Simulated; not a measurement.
## Squeezing and stretching Ta₅N₆

Reference cell: an entry of the Crystallography Open Database (COD), ions relaxed with PBE at fixed cell.

```cif
data_Ta5N6
_symmetry_space_group_name_H-M 'P6_3/mcm'
_symmetry_Int_Tables_number 193
_cell_length_a 5.1760
_cell_length_b 5.1760
_cell_length_c 10.3530
_cell_angle_alpha 90.000
_cell_angle_beta 90.000
_cell_angle_gamma 120.000
loop_
_atom_site_label
_atom_site_type_symbol
_atom_site_symmetry_multiplicity
_atom_site_Wyckoff_symbol
_atom_site_fract_x
_atom_site_fract_y
_atom_site_fract_z
Ta1 Ta 4 d 0.3333 0.6667 0.0000
Ta5 Ta 6 g 0.3248 0.0000 0.2500
N N 12 k 0.3377 0.0000 0.6215
```

One atom of each set is listed.

Computed with an electronic-structure code: DFT, PBE, plane waves and PAW, scalar-relativistic, 420 eV cutoff, Γ-centred 8×8×4 k-points, Fermi–Dirac smearing 0.05 eV.

The cell is scaled uniformly, and the ions relax again at each size.

| V/V₀ | pressure (GPa) |
| --- | --- |
| 0.94 | ? |
| 0.96 | 21.3 |
| 0.98 | 13.9 |
| 1.00 | 7.1 |
| 1.02 | 1.1 |
| 1.04 | -4.4 |
| 1.06 | -9.4 |

Question: Estimate the row at V/V₀ = 0.94, the equilibrium volume and the bulk modulus.

Answer: pressure (GPa): 29.6. Worked: a parabola in ln(V/V₀) through the other 6 rows gives 29.5 GPa there. It crosses zero pressure at V/V₀ = 1.024, the equilibrium volume of this functional, where the bulk modulus is B = −dP/d ln V = 290 GPa. The shape of the cell is held, so in this non-cubic crystal both values are those of uniform scaling, and B is an upper bound to the hydrostatic one.

Timing: 7 timed runs behind this (inputs of 22 atoms) took 13 to 19 s of wall time each (median 15 s), on 4 threads of AMD EPYC 9R45 (Zen 5). Launch command: `dft run input.yaml --threads 4 --pin off --max-ram 8192MiB --backend cpu --events-out ev --progress --plain --runs-dir out`. The hosts were shared with other jobs. The program was a development build.
